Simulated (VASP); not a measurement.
# AlAs (F-43m) in VASP: further runs

One crystal, AlAs, is run at these levels: PBE; tasks: G0W0 quasiparticle levels.

All numbers are computed with VASP 6.6.1; they aren't measurements. Logs are shortened: lines on timing, memory, paths and dates and some standing lists are left out, and cuts for length are marked.

### 1 Starting point

Symmetry: F-43m, No. 216, cubic system. The conventional cell has a = 5.661 Å, b = 5.661 Å, c = 5.661 Å, α = 90.00°, β = 90.00°, γ = 90.00°. As (site symmetry -43m) has 4 Al at 2.45 Å as nearest neighbours. Al (site symmetry -43m) is surrounded by 4 As at 2.45 Å.

### 2 G0W0 quasiparticle levels, PBE

File POSCAR:

```
AlAs
1.0
    0.0000000000      2.8304000000      2.8304000000
    2.8304000000      0.0000000000      2.8304000000
    2.8304000000      2.8304000000      0.0000000000
As Al
1 1
Direct
    0.7500000000      0.7500000000      0.7500000000
    0.0000000000      0.0000000000      0.0000000000
```

File INCAR.step1:

```
PREC = Accurate
ENCUT = 450
EDIFF = 1E-8
ISMEAR = 0
SIGMA = 0.01
LREAL = False
LASPH = True
NELM = 80
ALGO = Normal
LWAVE = True
LCHARG = False
GGA = PE
```

File INCAR.step2:

```
PREC = Accurate
ENCUT = 450
EDIFF = 1E-8
ISMEAR = 0
SIGMA = 0.01
LREAL = False
LASPH = True
NELM = 1
ALGO = Exact
LWAVE = True
LCHARG = False
GGA = PE
NBANDS = 58
LOPTICS = True
ISTART = 1
```

File INCAR.step3:

```
PREC = Accurate
ENCUT = 450
EDIFF = 1E-8
ISMEAR = 0
SIGMA = 0.01
LREAL = False
LASPH = True
ALGO = EVGW0
LWAVE = False
LCHARG = False
GGA = PE
NELMGW = 1
NBANDS = 58
ENCUTGW = 150
NOMEGA = 48
PRECFOCK = Fast
ISTART = 1
NBANDSGW = 12
```

File KPOINTS:

```
Automatic mesh
0
Gamma
  3 3 3
```

Potentials or basis: VASP PAW PBE potentials, release 64 (As_GW, Al_GW).

Command:

```console
cat potpaw_PBE.64/As_GW/POTCAR potpaw_PBE.64/Al_GW/POTCAR > POTCAR
cp INCAR.step1 INCAR
mpirun -np 1 vasp_std > vasp.out
cp INCAR.step2 INCAR
mpirun -np 1 vasp_std > vasp.out
cp INCAR.step3 INCAR
mpirun -np 1 vasp_std > vasp.out
```

OUTCAR:

```text
PREC = Accurate
   ENCUT = 450
   EDIFF = 1E-8
   ISMEAR = 0
   LREAL = False
   LASPH = True
   GGA = PE
   NELMGW = 1
   ENCUTGW = 150
   PRECFOCK = Fast
   ISTART = 1

 Found      4 irreducible k-points:

 Following reciprocal coordinates:
            Coordinates               Weight
  0.000000  0.000000  0.000000      1.000000
  0.333333  0.000000  0.000000      8.000000
  0.333333  0.333333  0.000000      6.000000
 -0.333333  0.333333  0.000000     12.000000
   k-points           NKPTS =      4   k-points in BZ     NKDIM =     27   number of bands    NBANDS=     58
   number of dos      NEDOS =    301   number of ions     NIONS =      2
   total plane-waves  NPLWV =  21952
   dimension x,y,z NGX =    28 NGY =   28 NGZ =   28
   dimension x,y,z NGXF=    56 NGYF=   56 NGZF=   56
   ions per type =               1   1
   NGX,Y,Z   is equivalent  to a cutoff of  11.63, 11.63, 11.63 a.u.
   NGXF,Y,Z  is equivalent  to a cutoff of  23.26, 23.26, 23.26 a.u.
 SYSTEM =  unknown system
   PREC   = accura    normal or accurate (medium, high low for compatibility)
   ISTART =      1    job   : 0-new  1-cont  2-samecut
   ICHARG =      0    charge: 1-file 2-atom 10-const
   ISPIN  =      1    spin polarized calculation?
   LNONCOLLINEAR =      F non collinear calculations
   LSORBIT =      F    spin-orbit coupling
   LASPH  =      T    aspherical Exc in radial PAW
   ENCUT  =  450.0 eV  33.07 Ry    5.75 a.u.   6.92  6.92  6.92*2*pi/ulx,y,z
   NELM   =     60;   NELMIN=  2; NELMDL=  0     # of ELM steps
   EDIFF  = 0.1E-07   stopping-criterion for ELM
   LREAL  =      F    real-space projection
   EDIFFG = 0.1E-06   stopping-criterion for IOM
   NSW    =      0    number of steps for IOM
   IBRION =     -1    ionic relax: 0-MD 1-quasi-New 2-CG
   NFREE  =      0    steps in history (QN), initial steepest desc. (CG)
   ISIF   =      0    stress and relaxation
   ISYM   =      3    0-nonsym 1-usesym 2-fastsym
   POTIM  = 0.5000    time-step for ionic-motion
   TEBEG  =    0.0;   TEEND  =   0.0 temperature during run
   PSTRESS=    0.0 pullay stress
   NELECT =       8.0000    total number of electrons
   NUPDOWN=      -1.0000    fix difference up-down
   EMIN   =  10.00;   EMAX   =-10.00  energy-range for DOS
   EFERMI =   0.00;   METHOD = LEGACY
   ISMEAR =     0;   SIGMA  =   0.01  broadening in eV -4-tet -1-fermi 0-gaus
   EFERMI_NEDOS =   21; number of points for ismear=-14 and -15
   IALGO  =     38    algorithm
   IMIX   =      4    mixing-type and parameters
     AMIX     =   0.40;   BMIX     =  1.00
     AMIX_MAG =   1.60;   BMIX_MAG =  1.00
  volume/ion in A,a.u.               =      22.67       153.02
  Fermi-wavevector in a.u.,A,eV,Ry     =   0.918150  1.735052 11.469706  0.843000
  Thomas-Fermi vector in A             =   2.043199
   LORBIT       =      0    0 simple, 1 ext, 2 COOP (PROOUT), +10 PAW based schemes
   GGA     = PE    functional components
   LHFCALC =     T    Hartree Fock is set to
   PRECFOCK=fast      Normal, Fast or Accurate (Low or Medium for compatibility)
   ENCUT4O =  -1.0   cutoff for four orbital integrals eV
   NKREDX  =     1    reduce k-point grid by
   NKREDY  =     1    reduce k-point grid by
   NKREDZ  =     1    reduce k-point grid by
   AEXX    =    1.0000 exact exchange contribution
   HFSCREEN=    0.0000 screening length (either q_TF or 0.3 A-1)
   HFSCREENC=   0.0000 screening length for correlation (either q_TF or 0.3 A-1)
   ENCUTFOCK=  -1.0 apply spherical cutoff to Coloumb kernel
   IVDW    =     0    specifies the selected vdW correction
   LEPSILON=     F    determine dielectric tensor
   LRPA    =     F    only Hartree local field effects (RPA)
   LRPAFORCE           =     F    calculate RPA forces
   ENCUTGW             = 150.0    cutoff for response function in eV
   ENCUTGWSOFT         = 120.0    soft cutoff for Coulomb kernel in GW response function in eV
   ENCUTLF             =  -1.0    cutoff for local field effects
   NELMGW              =     1    number of iterations in solving QP/BSE equation
   NELMHF              =     1    number of iterations in the inner HF iteration
   NKREDLFX            =     1    NKREDLFY  =   1   NKREDLFZ  =   1
 non-spin polarized calculation
 Gauss-broadening in eV      SIGMA  =   0.01
  energy-cutoff  :      450.00
  volume of cell :       45.35
 maximum number of plane-waves:      1002
  NGX = 16; NGY = 16; NGZ = 16
   NGX = 13   NGY = 13   NGZ = 13
 maximum number of plane-waves:       194

 QP shifts <psi_nk| G(iteration)W_0 |psi_nk>: iteration 1
 for sc-GW calculations column KS-energies equals QP-energies in previous step
 and V_xc(KS)=  KS-energies - (<T + V_ion + V_H > + <T+V_H+V_ion>^1  + <V_x>^1)

 k-point   1 :       0.0000    0.0000    0.0000
  band No.  KS-energies  QP-energies   sigma(KS)   V_xc(KS)     V^pw_x(r,r')   Z            occupation Imag(sigma)

      1      -8.3334      -8.8318     -11.5624     -10.8834     -17.8582       0.7341       2.0000       1.2547
      2       3.5353       3.1322     -11.8175     -11.2964     -13.6192       0.7734       2.0000       0.0667
      3       3.5353       3.1322     -11.8175     -11.2964     -13.6192       0.7734       2.0000       0.0667
      4       3.5353       3.1322     -11.8175     -11.2964     -13.6192       0.7734       2.0000       0.0667
      5       5.5669       6.1348      -9.1830      -9.9194      -5.1830       0.7712       0.0000      -0.0885
      6       7.7457       8.0462      -8.7315      -9.1275      -4.4303       0.7588       0.0000      -0.1116
      7       7.7457       8.0462      -8.7315      -9.1275      -4.4303       0.7588       0.0000      -0.1116
      8       7.7457       8.0462      -8.7315      -9.1275      -4.4303       0.7588       0.0000      -0.1116
      9      12.3652      12.3592      -7.4461      -7.4384      -2.1530       0.7912       0.0000      -0.3523
     10      12.4762      12.7883      -8.6577      -9.0745      -3.6484       0.7486       0.0000      -0.2119
     11      12.4762      12.7883      -8.6577      -9.0745      -3.6484       0.7486       0.0000      -0.2119
     12      14.9039      14.9190      -7.5451      -7.5650      -1.9594       0.7570       0.0000      -0.5376

 k-point   2 :       0.3333    0.0000    0.0000
  band No.  KS-energies  QP-energies   sigma(KS)   V_xc(KS)     V^pw_x(r,r')   Z            occupation Imag(sigma)
[... 33 lines left out ...]
      1      -6.4706      -6.7736     -12.1724     -11.7393     -17.8755       0.6996       2.0000       0.8432
      2      -1.5716      -2.1367     -10.7519      -9.9714     -13.9439       0.7240       2.0000       0.2204
      3      -0.0238      -0.6063     -10.4356      -9.6572     -12.8616       0.7483       2.0000       0.1340
      4       1.9772       1.4822     -11.3033     -10.6484     -13.3800       0.7558       2.0000       0.0852
      5       6.0685       6.2337      -8.1310      -8.3442      -4.1210       0.7747       0.0000      -0.0888
      6       9.8457      10.1373      -9.0565      -9.4414      -4.5482       0.7575       0.0000      -0.1703
      7      10.7797      11.1136      -8.8674      -9.3165      -3.8466       0.7435       0.0000      -0.2363
      8      11.0998      11.4779      -9.0451      -9.5560      -3.9734       0.7402       0.0000      -0.2438
      9      11.4261      11.7336      -8.8543      -9.2668      -3.8191       0.7453       0.0000      -0.2411
     10      12.3725      12.5984      -8.5650      -8.8635      -3.5306       0.7569       0.0000      -0.2651
     11      17.8105      17.9082      -7.8898      -8.0199      -2.0343       0.7509       0.0000      -0.6921
     12      18.2421      18.3292      -8.0322      -8.1484      -2.0993       0.7491       0.0000      -0.7596
```

Run time: 15 s. Hardware: 1 thread of Intel Xeon 6975P-C (Granite Rapids), shared host; peak memory 0.28 GiB.

The run converged, but some of its settings lie outside the range that counts as converged, so its numbers aren't taken as properties of the crystal.

What came out:

* Band gap on the k mesh, mean-field level: 1.92 eV, indirect (least direct gap 2.03 eV)
* Quasiparticle gap: 2.44 eV
* Least direct quasiparticle gap: 3.00 eV

Caveat: the k mesh is coarse (spacing up to 0.64 Å⁻¹), so the values aren't converged; bands, screening cutoff and mesh are small and nothing is extrapolated, so the quasiparticle values aren't converged; an odd mesh through Γ misses points on the zone boundary, where band edges often lie.

### 3 G0W0 quasiparticle levels, PBE

POSCAR is that of step 2.

INCAR.step1 is that of step 2.

INCAR.step2 is that of step 2.

INCAR.step3, as its differences from that of step 2:

```diff
@@ -14,3 +14,3 @@
 ENCUTGW = 150
-NOMEGA = 48
+NOMEGA = 100
 PRECFOCK = Fast
```

KPOINTS is that of step 2.

Potentials or basis: VASP PAW PBE potentials, release 64 (As_GW, Al_GW).

Command:

```console
cat potpaw_PBE.64/As_GW/POTCAR potpaw_PBE.64/Al_GW/POTCAR > POTCAR
cp INCAR.step1 INCAR
mpirun -np 1 vasp_std > vasp.out
cp INCAR.step2 INCAR
mpirun -np 1 vasp_std > vasp.out
cp INCAR.step3 INCAR
mpirun -np 1 vasp_std > vasp.out
```

OUTCAR:

```text
PREC = Accurate
   ENCUT = 450
   EDIFF = 1E-8
   ISMEAR = 0
   LREAL = False
   LASPH = True
   GGA = PE
   NELMGW = 1
   ENCUTGW = 150
   PRECFOCK = Fast
   ISTART = 1

 Found      4 irreducible k-points:

 Following reciprocal coordinates:
            Coordinates               Weight
  0.000000  0.000000  0.000000      1.000000
[... 84 lines left out ...]
      2       3.5353       3.1280     -11.8219     -11.2964     -13.6192       0.7750       2.0000       0.0241
      3       3.5353       3.1280     -11.8219     -11.2964     -13.6192       0.7750       2.0000       0.0241
      4       3.5353       3.1280     -11.8219     -11.2964     -13.6192       0.7750       2.0000       0.0241
      5       5.5669       6.1282      -9.1937      -9.9194      -5.1830       0.7734       0.0000      -0.0395
      6       7.7457       8.0317      -8.7501      -9.1275      -4.4303       0.7578       0.0000      -0.0364
      7       7.7457       8.0317      -8.7501      -9.1275      -4.4303       0.7578       0.0000      -0.0364
      8       7.7457       8.0317      -8.7501      -9.1275      -4.4303       0.7578       0.0000      -0.0364
      9      12.3652      12.3134      -7.5024      -7.4384      -2.1530       0.8095       0.0000      -0.3053
     10      12.4762      12.7701      -8.6915      -9.0745      -3.6484       0.7672       0.0000      -0.1469
     11      12.4762      12.7701      -8.6915      -9.0745      -3.6484       0.7672       0.0000      -0.1469
     12      14.9039      14.8662      -7.6140      -7.5650      -1.9594       0.7704       0.0000      -0.4621
[... 36 lines left out ...]
      1      -6.4706      -6.7208     -12.1055     -11.7393     -17.8755       0.6833       2.0000       0.7214
      2      -1.5716      -2.1406     -10.7566      -9.9714     -13.9439       0.7246       2.0000       0.1368
      3      -0.0238      -0.5943     -10.4276      -9.6572     -12.8616       0.7405       2.0000       0.0696
      4       1.9772       1.4810     -11.3039     -10.6484     -13.3800       0.7570       2.0000       0.0333
      5       6.0685       6.2247      -8.1434      -8.3442      -4.1210       0.7778       0.0000      -0.0430
      6       9.8457      10.1266      -9.0807      -9.4414      -4.5482       0.7786       0.0000      -0.1154
      7      10.7797      11.0935      -8.8863      -9.3165      -3.8466       0.7292       0.0000      -0.1508
      8      11.0998      11.4501      -9.0732      -9.5560      -3.9734       0.7257       0.0000      -0.1593
      9      11.4261      11.6987      -8.8897      -9.2668      -3.8191       0.7228       0.0000      -0.1520
     10      12.3725      12.5709      -8.6049      -8.8635      -3.5306       0.7675       0.0000      -0.2082
     11      17.8105      17.8491      -7.9680      -8.0199      -2.0343       0.7434       0.0000      -0.5990
     12      18.2421      18.2699      -8.1108      -8.1484      -2.0993       0.7388       0.0000      -0.6666
```

OUTCAR.step2:

```text
PREC = Accurate
   ENCUT = 450
   EDIFF = 1E-8
   ISMEAR = 0
   LREAL = False
[... 517 lines left out ...]
     0.00000    23.47700    23.47700    23.47700     0.00000     0.00000     0.00000
     0.83240    25.40984    25.40984    25.40984     0.00000     0.00000     0.00000
     1.66480    37.35465    37.35465    37.35465     0.00000     0.00000     0.00000
     2.49720    33.12485    33.12485    33.12485     0.00000     0.00000     0.00000
     3.32960    -6.02234    -6.02234    -6.02234     0.00000     0.00000    -0.00000
     4.16200   -39.33774   -39.33774   -39.33774    -0.00000    -0.00000     0.00000
[... 92 lines left out ...]
    81.57522     0.94766     0.94766     0.94766    -0.00000    -0.00000     0.00000
    82.40762     0.94874     0.94874     0.94874    -0.00000    -0.00000     0.00000
```

Run time: 16 s. Hardware: 1 thread of Intel Xeon 6975P-C (Granite Rapids), shared host; peak memory 0.28 GiB.

The run converged, but some of its settings lie outside the range that counts as converged, so its numbers aren't taken as properties of the crystal.

Results:

- Band gap on the k mesh, mean-field level: 1.92 eV, indirect (least direct gap 2.03 eV)
- Quasiparticle gap: 2.44 eV
- Least direct quasiparticle gap: 3.00 eV

Caveat: the k mesh is coarse (spacing up to 0.64 Å⁻¹), so the values aren't converged; bands, screening cutoff and mesh are small and nothing is extrapolated, so the quasiparticle values aren't converged; an odd mesh through Γ misses points on the zone boundary, where band edges often lie.

(Continued in part 2 of 2.)
